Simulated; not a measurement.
# MoS2: the effect of functional

The system is MoS2, a slab with vacuum.

```
CELL_PARAMETERS angstrom
3.24658 0.00000 0.00000
-1.62329 2.81162 0.00000
0.00000 0.00000 17.67458
ATOMIC_POSITIONS crystal
Mo 0.00000 0.00000 0.00000
S 0.33333 0.66667 0.91051
S 0.33333 0.66667 0.08949
```

The cell isn't the ideal one: volume scaled by 1.06.

Alike in all runs:

```yaml
Program: an electronic-structure code
Task: single point
Potentials_or_basis: all-electron LAPW, scalar-relativistic
Basis_error_allowed: 0.002 eV/atom
k_mesh: 10 × 10 × 2
Occupations: fermi-dirac, width 0.05 eV
Spin: no spin polarisation
```

**Question.** One run gave: gap on the mesh 1.66 eV; largest force 0.89 eV/Å. Which functional did it use?
A. PBEsol
B. r2SCAN
C. LDA

**Answer.** B.

```csv
functional,cutoff,gap on the mesh (eV),largest force (eV/Å)
LDA,232 eV (chosen from the basis error),1.58,1.25
PBEsol,231 eV (chosen from the basis error),1.58,1.02
r2SCAN,231 eV (chosen from the basis error),1.66,0.89
```

A k mesh can miss the band edges.

Wall times with 3 atoms in the input: LDA single point, 28 s on 2 threads of Arm Neoverse V2; r2SCAN single point, 32 s on 2 threads of Arm Neoverse V2; PBEsol single point, 33 s on 2 threads of Arm Neoverse V1. This isn't a like-for-like benchmark. The hosts were shared, so the times are rough. The program was a development build.
